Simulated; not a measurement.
## AgAu under changes of volume

One of the cells (17.408 Å³/atom); the others are scaled copies at fixed shape and fractional positions:

```
CELL_PARAMETERS angstrom
1.45759 0.84154 4.73064
-1.45759 0.84154 4.73064
0.00000 -1.68308 4.73064
ATOMIC_POSITIONS crystal
Au 0.50000 0.50000 0.50000
Ag 0.00000 0.00000 0.00000
```

The cell comes from a database or a generator and needn't be the stable form of this composition.

* Program: an electronic-structure code
* Functional: HSE06
* Potentials or basis: built-in PAW
* Cutoff: 420 eV (not typed: the program's choice for these potentials)
* k mesh: 6 × 6 × 6
* Occupations: fermi-dirac, width 0.05 eV
* Spin: no spin polarisation

```tsv
volume (Å³/atom)	energy over the lowest point (meV/atom)	pressure (GPa)
16.364	40.49	10.6
16.712	21.29	7.3
17.060	8.68	4.4
17.408	1.71	1.9
17.756	0.00	-0.4
18.104	?	?
18.453	10.33	-4.2
```

Problem. What does the run at 18.104 Å³/atom give?

Solution. Energy over the lowest point 3.05 meV/atom; pressure -2.5 GPa.

Worked out: A Birch-Murnaghan fit of order 3 (a polynomial in V^(-2/3)) to the other rows has its minimum at 17.70 Å³/atom with B0 = V·E''(V) = 112 GPa and B' = 4.2 at fixed shape and positions, which overstates the stiffness. It gives 3.03 meV/atom at 18.104 Å³/atom, against the run's 3.05, and -dE/dV = -2.4 GPa, against -2.5.

Energies are extrapolated to zero smearing.

Caveats: all runs use coarse meshes; the PAW data sets come from PBE, with cores solved anew for the run's functional, which leaves a small shift of forces and pressure; the thresholds are loose for stress.

Run times: 7 timed runs behind this (HSE06 single point; inputs of 2 atoms) took 17 to 29 s of wall time each (median 20 s), on one NVIDIA H100 GPU, with 2 threads of AMD EPYC 7R13 (Zen 3). The hosts were shared, so the times are rough. The program was a development build.
